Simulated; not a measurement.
## Calculated quadrupolar parameters for CaAl4Si2H2O12

The cell is a Materials Project structure (computed, not necessarily an observed phase).

Space group Cc (No. 9); a = 5.1535, b = 8.9336, c = 19.4143 Å, β = 95.61°.

```
site  Wyckoff  site symmetry       x       y       z
  Ca       4a              1  0.4992  0.5932  0.7492
 Al3       4a              1  0.5481  0.7433  0.3576
 Al5       4a              1  0.7498  0.0823  0.9990
 Al7       4a              1  0.2506  0.9151  0.9991
 Al9       4a              1  0.4624  0.9294  0.6404
Si11       4a              1  0.5351  0.9267  0.8543
Si13       4a              1  0.4526  0.7415  0.1439
 H15       4a              1  0.6371  0.3452  0.4381
 H17       4a              1  0.3666  0.6568  0.5613
 O19       4a              1  0.5472  0.4376  0.4474
 O21       4a              1  0.4564  0.5652  0.5508
 O23       4a              1  0.2333  0.1028  0.3193
 O25       4a              1  0.7872  0.8926  0.6786
 O27       4a              1  0.7115  0.2153  0.3304
 O29       4a              1  0.4635  0.0518  0.0514
 O31       4a              1  0.5436  0.9401  0.9386
 O33       4a              1  0.3917  0.7449  0.0595
 O35       4a              1  0.6229  0.2503  0.9467
 O37       4a              1  0.3620  0.9007  0.1776
 O39       4a              1  0.6375  0.0829  0.8207
 O41       4a              1  0.2673  0.2200  0.1676
```

One atom of each set is listed; the run and its k-mesh use a cell of 42 atoms with edges of 5.16, 5.16, 19.41 Å.

The numbers come from a DFT calculation (r2SCAN, plane waves and PAW, scalar-relativistic, 500 eV cutoff, Γ-centred 5×5×1 k-points, Fermi–Dirac smearing 0.02 eV).

Conventions: |V_zz| ≥ |V_yy| ≥ |V_xx|, η = (V_xx − V_yy)/V_zz, C_Q = eQV_zz/h.

43Ca: I = 7/2, Q = -40.80 mb; ²⁷Al: I = 5/2, Q = 146.6 mb; 2H: I = 1, Q = 2.858 mb; ¹⁷O: I = 5/2, Q = -25.58 mb. Nuclear quadrupole moments: year-2017 set (Pyykkö).

```
site  atoms                                                      first shell  V_zz (10²¹ V/m²)     η  C_Q (MHz)
  Ca      2                                               6 O at 2.43–2.52 Å             -0.88  0.75      0.866
 Al3      2                                               4 O at 1.74–1.79 Å             -1.59  0.36      -5.63
 Al5      2                                               6 O at 1.89–1.97 Å              1.77  0.14       6.26
 Al7      2                                               6 O at 1.87–2.01 Å             -1.89  0.08      -6.70
 Al9      2                                               4 O at 1.74–1.79 Å             -1.62  0.40      -5.75
Si11      2                                               4 O at 1.64–1.66 Å             -0.95  0.66          –
Si13      2                                               4 O at 1.64–1.65 Å             -0.93  0.54          –
 H15      2                                                    1 O at 0.97 Å              4.09  0.05      0.283
 H17      2                                                    1 O at 0.97 Å              4.11  0.06      0.284
 O19      2                               1 H at 0.97 Å, 2 Al at 1.91–1.92 Å             12.78  0.48      -7.90
 O21      2                               1 H at 0.97 Å, 2 Al at 1.91–1.92 Å             12.80  0.47      -7.92
 O23      2  1 Si at 1.66 Å, 1 Al at 1.78 Å, angle 117°; also 1 Ca at 2.46 Å              5.37  0.93      -3.32
 O25      2  1 Si at 1.65 Å, 1 Al at 1.79 Å, angle 118°; also 1 Ca at 2.45 Å              5.41  0.98      -3.35
 O27      2  1 Si at 1.65 Å, 1 Al at 1.78 Å, angle 125°; also 1 Ca at 2.50 Å              5.54  0.80      -3.43
 O29      2          3 Al at 1.74–1.89 Å; also 1 H at 2.66 Å, 1 Si at 3.31 Å             -4.64  0.28       2.87
 O31      2    1 Si at 1.64 Å, 2 Al at 1.97–2.01 Å; also 2 Al at 3.24–3.30 Å              6.17  0.77      -3.82
 O33      2    1 Si at 1.64 Å, 2 Al at 1.96–2.01 Å; also 2 Al at 3.24–3.31 Å              6.16  0.77      -3.81
 O35      2          3 Al at 1.74–1.89 Å; also 1 H at 2.63 Å, 1 Si at 3.31 Å             -4.63  0.26       2.87
 O37      2  1 Si at 1.65 Å, 1 Al at 1.78 Å, angle 118°; also 1 Ca at 2.44 Å              5.51  0.98      -3.41
 O39      2  1 Si at 1.65 Å, 1 Al at 1.79 Å, angle 118°; also 1 Ca at 2.43 Å             -5.62  0.99       3.47
 O41      2  1 Si at 1.65 Å, 1 Al at 1.78 Å, angle 125°; also 1 Ca at 2.52 Å              5.55  0.80      -3.43
```

At H15 and H17 V_zz points along its bond to O (within 1°) in each case. At O19 and O21 V_zz points along its shortest bond, to H (within 4°) in each case. At O29 and O35 V_zz stands upright on the plane through its three neighbours (within 5°) in each case.

Si has no stable isotope with a ground-state quadrupole moment in the table, so no C_Q is given.

At this cell the r2SCAN pressure is -6 GPa, so with r2SCAN the cell would shrink if it were relaxed. The entry's cell may itself be off. The largest force is 0.5 eV/Å, so the atoms aren't at the calculated equilibrium and relaxing them would move these values. With these PAW files V_zz is typically within 2 to 3 % of all-electron values, but misses above 10 % occur on Al. Where η is near 1 the sign of V_zz means little.

Timing: the run behind this (42 atoms in its input) took 2.8 min of wall time on one thread of Intel Xeon Platinum 8259CL (Skylake/Cascade Lake). Command: `dft run input.yaml --threads 1 --pin off --max-ram 2560MiB --backend cpu --events-out ev --progress --plain --runs-dir out`. The host was shared, and the program was a development build.
